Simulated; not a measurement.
## Al2O3 with Si replacing Al: Gradients and hyperfine constants around a point defect

Defect: Si replacing Al, neutral cell, 40 atoms; a supercell of Al2O3 (corundum type, R-3c) built from a Materials Project structure (computed, not necessarily an observed phase), with the ions relaxed around the defect (PBE).

Space group R3:H (No. 146); a = 9.6101, c = 13.1163 Å, γ = 120.00°.

| site | Wyckoff | site symmetry | x | y | z |
| --- | --- | --- | --- | --- | --- |
| Si | 3a | 3. | 0.0000 | 0.0000 | 0.6310 |
| Al2 | 9b | 1 | 0.8320 | 0.1662 | 0.3133 |
| Al5 | 3a | 3. | 0.0000 | 0.0000 | 0.8460 |
| Al6 | 9b | 1 | 0.8330 | 0.1693 | 0.5165 |
| Al9 | 3a | 3. | 0.0000 | 0.0000 | 0.1479 |
| Al10 | 9b | 1 | 0.1684 | 0.8347 | 0.4813 |
| Al13 | 3a | 3. | 0.0000 | 0.0000 | 0.3517 |
| Al14 | 9b | 1 | 0.1694 | 0.8349 | 0.6882 |
| O17 | 9b | 1 | 0.1802 | 0.0147 | 0.4166 |
| O18 | 9b | 1 | 0.6828 | 0.5133 | 0.4169 |
| O19 | 9b | 1 | 0.8337 | 0.8401 | 0.7592 |
| O20 | 9b | 1 | 0.6793 | 0.0114 | 0.4158 |
| O21 | 9b | 1 | 0.1634 | 0.1752 | 0.5794 |
| O22 | 9b | 1 | 0.6713 | 0.6816 | 0.5865 |
| O23 | 9b | 1 | 0.1666 | 0.6836 | 0.5847 |
| O24 | 9b | 1 | 0.9995 | 0.8465 | 0.2493 |

One atom of each set is listed; the run and its k-mesh use a cell of 40 atoms with edges of 7.06, 7.06, 7.06 Å.

Computed with an electronic-structure code: DFT, PBE, plane waves and PAW, scalar-relativistic, collinear spin, 420 eV cutoff, Γ-centred 3×3×3 k-points, Fermi–Dirac smearing 0.01 eV. Start moments as typed (μB): 1 on each Si, none on the rest.

C_Q = eQV_zz/h, which is 24.18 MHz for Q = 1 b and V_zz = 10²¹ V/m²; η = (V_xx − V_yy)/V_zz.

Moments used: Q(17O) = -25.58 mb; Q(27Al) = 146.6 mb. A dash for C_Q marks nuclei without such a moment.

A_iso = (2μ₀/3) g_e μB g_N μN ρ_s(0)/(2S h), the Fermi-contact part, from the all-electron spin density at the nucleus; none is given for heavy atoms that carry spin.

The last gradient column comes from a run on the pure host: its own cell of 10 atoms at the same lattice, PBE, 7×7×7 k-points, ions relaxed with PBE. Small differences can come from the two k-meshes.

Question: List the sites by distance from the defect with their parameters.

Answer: The cell carries 1 unpaired electron (S = 1/2).

```csv
site,atoms alike,distance (Å),V_zz (10²¹ V/m²),η,C_Q (MHz),V_zz (η) in the pure host,m (μB),A_iso (MHz)
Si,1,0.00,-1.82,0.00,–,Al 0.54 (0.00),0.18,-2655.6 (29Si)
O21,3,1.76,5.03,0.88,-3.11,-4.00 (0.52),0.05,-108.9 (17O)
O19,3,2.30,-3.88,0.77,2.40,-4.00 (0.52),0.06,-96.8 (17O)
Al5,1,2.82,0.46,0.00,1.65,0.54 (0.00),0.00,-4.1 (27Al)
Al14,3,2.88,1.45,0.69,5.13,0.54 (0.00),0.00,1.2 (27Al)
O22,3,3.17,-4.60,0.50,2.85,-4.00 (0.52),0.00,-8.9 (17O)
O18,3,4.57,-3.95,0.44,2.44,-4.00 (0.52),0.00,-3.7 (17O)
Al9,1,5.89,0.57,0.00,2.04,0.54 (0.00),0.00,3.6 (27Al)
```

The nearest sites are listed, then the nearest (where missing) and the farthest of each element: 8 of 16 sites, with |V_zz| up to 4.33 on the others.

Against the pure host, among the host's own atoms, the gradient tensor moves most on O21 at 1.76 Å, by 3.43 along its most changed direction (V_zz from -4.00 to 5.03, now along another axis); on Al9, the farthest listed (5.89 Å), it moves by 0.04. On O21 the largest value lies along another axis than in the host, so the two V_zz can't be compared directly.

The impurity has 3 O at 1.76 Å.

The defect repeats with the cell of 40 atoms, so it feels its images. O18 and Al9 lie about as near to a second image as to the first, so V_zz and η there (zeros too) aren't those beside a lone defect. The relaxation keeps the site symmetry 3 of the start, so the impurity can move only along its axis; a start off the site could end lower. With a gap of 0.3 eV on this mesh, small gradients can still move by 0.1 × 10²¹ V/m² or more as the k-mesh gets denser. The run lost most of its start moments on Si; a state with other moments may lie lower. Where η is near 1 the sign of V_zz means little. Semilocal functionals spread defect spins too far and underestimate core polarisation.

Run times: of two timed runs behind this (inputs of 10 to 40 atoms), the shorter needed 26 s of wall time and the longer 9.9 min, on one thread of Arm Neoverse N1 or Arm Neoverse V2. Launch command: `dft run input.yaml --threads 1 --pin off --max-ram 3072MiB --backend cpu --events-out ev --progress --plain --runs-dir out`. The machines were shared, so the times are rough. The program was a development build.
